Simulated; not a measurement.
Ta2O5:

```
CELL_PARAMETERS angstrom
-2.65173 2.65173 4.79352
2.65173 -2.65173 4.79352
2.65173 2.65173 -4.79352
ATOMIC_POSITIONS crystal
Ta 0.80191 0.80191 0.00000
Ta 0.19809 0.19809 0.00000
O 0.50000 0.50000 0.50000
O 0.00000 0.00000 0.50000
O 0.00000 0.50000 0.00000
O 0.50000 0.00000 0.00000
O 0.00000 0.00000 0.00000
```

The cell comes from a database or a generator and needn't be the stable form of this composition.

Base run:

| Quantity | Value |
| --- | --- |
| Program | unnamed code |
| Functional | r2SCAN |
| Potentials or basis | built-in PAW |
| Cutoff | 500 eV |
| Density cutoff | 2000 eV |
| k mesh | 7 × 7 × 7 |
| Occupations | fermi-dirac, width 0.05 eV |
| Spin | no spin polarisation |

Its results: band gap on the k mesh 2.12 eV, direct; pressure -4.3 GPa; largest force 0.046 eV/Å.

Question: The run is repeated on the same cell with these changes: functional from r2SCAN to PBEsol; cutoff from 500 eV to 420 eV; density cutoff from 2000 eV to 1680 eV; spin from no spin polarisation to spin-orbit coupling, no magnetisation; potential files from those of the base run to others of the same set. What comes out?

Answer: Band gap on the k mesh 1.55 eV, direct; pressure -4.4 GPa; largest force 0.101 eV/Å.

Several settings changed at once, so the effect can't be laid on one alone.

Caveats: the PAW data sets come from PBE, with cores solved anew for the run's functional, which leaves a small shift of forces and pressure; spin-orbit coupling is left out, which moves the levels of the heavy elements (some runs).

Not every run made on this cell is shown here.

Wall time of the runs with 7 atoms in the input: r2SCAN band structure, 15 s; PBEsol band structure with spin-orbit coupling, 2.3 min. They ran on 4 threads of Arm Neoverse V2. Launch command: `dft run input.yaml --threads 4 --pin off --max-ram 11264MiB --backend cpu --events-out ev --progress --plain --runs-dir out`. The times give a sense of scale, and aren't a controlled comparison. The hosts were shared, so the times are rough. The program was a development build.
